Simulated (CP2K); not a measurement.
TiSi:

```
Ti Si
1.0
     2.80027    0.00000    0.00000
    -0.46896    2.76073    0.00000
     0.00000    0.00000    3.79895
Ti Si
1 1
Direct
  0.95516 0.04484 0.00000
  0.44334 0.55666 0.50000
```

The cell comes from a database or a generator and needn't be the stable form of this composition.

The cell isn't the ideal one: the cell as VASP's run set it.

Base run:

```yaml
Program: CP2K 2026.2
Functional: PBE
Potentials_or_basis: POTENTIAL_UZH Ti GTH-PBE-q12, Si GTH-PBE-q4; TZVP-MOLOPT-PBE-GTH basis
Density_cutoff: 6123 eV
k_mesh: 10 × 10 × 7
Occupations: gaussian, width 0.02 eV
Spin: no spin polarisation
```

Its results: band gap on the k mesh none (metal or under the smearing width); pressure -0.3 GPa.

Question: The run is repeated on the same cell with these changes: functional from PBE to RPBE; occupations from gaussian, width 0.02 eV to gaussian, width 0.1 eV. What comes out?

Answer: Band gap on the k mesh none (metal or under the smearing width); pressure 1.8 GPa.

Caveats: the basis of atomic orbitals isn't converged, which shifts pressures, moduli and gaps; the potentials were made for another functional, which shifts forces and pressure (some runs).

Wall times with 2 atoms in the input: RPBE single point, 2.2 min; PBE single point, 2.2 min. They ran on one thread of Intel Xeon Platinum 8259CL (Skylake/Cascade Lake). Launch command: `OMP_NUM_THREADS=1 cp2k.psmp -i tisi_scf.inp -o tisi_scf.out`. Each time covers all that its run computed. The hosts were shared with other jobs, which can slow a run.
